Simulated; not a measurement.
These are results of DFT PBE, scalar-relativistic, plane waves, PAW, not measurements. All cells share a 420 eV cutoff and Γ-centred k meshes spaced at most about 0.3 Å⁻¹ (about 0.25 or finer for metals, 2π included). Spin is collinear in cells that carry moments; the others ran without spin or lost their moments.

Temperature and zero-point effects are left out.

Compare these two cells of TiCo, each relaxed at this level.

A. (no moments)

```cif
data_structure
_symmetry_space_group_name_H-M 'Pm-3m'
_symmetry_Int_Tables_number 221
_cell_length_a 2.9719
_cell_length_b 2.9719
_cell_length_c 2.9719
_cell_angle_alpha 90.000
_cell_angle_beta 90.000
_cell_angle_gamma 90.000
_cell_volume 26.25
loop_
_atom_site_label
_atom_site_type_symbol
_atom_site_symmetry_multiplicity
_atom_site_Wyckoff_symbol
_atom_site_fract_x
_atom_site_fract_y
_atom_site_fract_z
_atom_site_occupancy
Ti1 Ti 1 b 0.50000 0.50000 0.50000 1
Co1 Co 1 a 0.00000 0.00000 0.00000 1
```

B. (parallel moments up to 1.0 μB)

```cif
data_structure
_symmetry_space_group_name_H-M 'Pm-3m'
_symmetry_Int_Tables_number 221
_cell_length_a 2.9852
_cell_length_b 2.9852
_cell_length_c 2.9852
_cell_angle_alpha 90.000
_cell_angle_beta 90.000
_cell_angle_gamma 90.000
_cell_volume 26.60
loop_
_atom_site_label
_atom_site_type_symbol
_atom_site_symmetry_multiplicity
_atom_site_Wyckoff_symbol
_atom_site_fract_x
_atom_site_fract_y
_atom_site_fract_z
_atom_site_occupancy
Ti1 Ti 1 a 0.00000 0.00000 0.00000 1
Co1 Co 1 b 0.50000 0.50000 0.50000 1
```

Question: Which magnetic state is lower, and by how much?

Answer: B is lower, by 23 meV/atom. The two are one arrangement of atoms in two magnetic states, so this is the energy between those states, with the strain that each brings. A has the caesium chloride type, space group Pm-3m (No. 221), 13.1 Å³/atom and no gap on its mesh; B has the caesium chloride type, space group Pm-3m (No. 221), 13.3 Å³/atom and no gap. Origin: A, invented; B, reached from a Materials Project cell, among other starts.

The k mesh leaves some 4 meV/atom of noise in the energy of each metallic cell. Another magnetic order may lie lower.
